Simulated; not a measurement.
Formation energy of Na₂Au

Level of theory: DFT, PBE with spin–orbit coupling, two-component spinors; plane waves to 420 eV with PAW datasets, Γ-centred 6×6×6 mesh, 0.05 eV Gaussian smearing. The datasets are the program's generated set soft_2.

The chain of runs began from a cell as deposited in COD, expanded in volume.

It takes space group I4/mcm (No. 140, tetragonal). Conventional cell: a = 7.437 Å, b = 7.437 Å, c = 5.568 Å, α = 90.00°, β = 90.00°, γ = 90.00°. Around Na (site symmetry m2m) lie 4 Au at 3.08 Å and 2 Na at 3.23 Å. Around Au (site symmetry 422) lie 2 Au at 2.78 Å and 8 Na at 3.08 Å. (Neighbours are counted to 15 % beyond the shortest distance.)

The elements were computed in their standard states with the same datasets, cutoff and functional. Absolute energies hang on the potentials; compare differences alone.

Energy of the relaxed cell (6 atoms, smearing extrapolated to zero): -32321.037 eV. Elements, in eV/atom: Na -1486.438, Au -13186.806.

Q: What is the formation energy?

A: [-32321.037 − (4 × -1486.438 + 2 × -13186.806)] / 6 = -0.28 eV/atom, or -27 kJ per mole of atoms.

The value is for 0 K, without zero-point energy. A negative value shows stability against the elements alone, not against other compounds or structures.

Run time: the run behind this (6 atoms in its input, 2 SCF iterations) needed 4.3 min of wall time on 4 threads of Arm Neoverse V1, with a peak memory of 2.5 GiB. Launch command: `dft run input.yaml --threads 4 --pin off --max-ram 7168MiB --backend cpu --events-out ev --progress --plain --runs-dir out`. The host was shared, and the program was a development build.
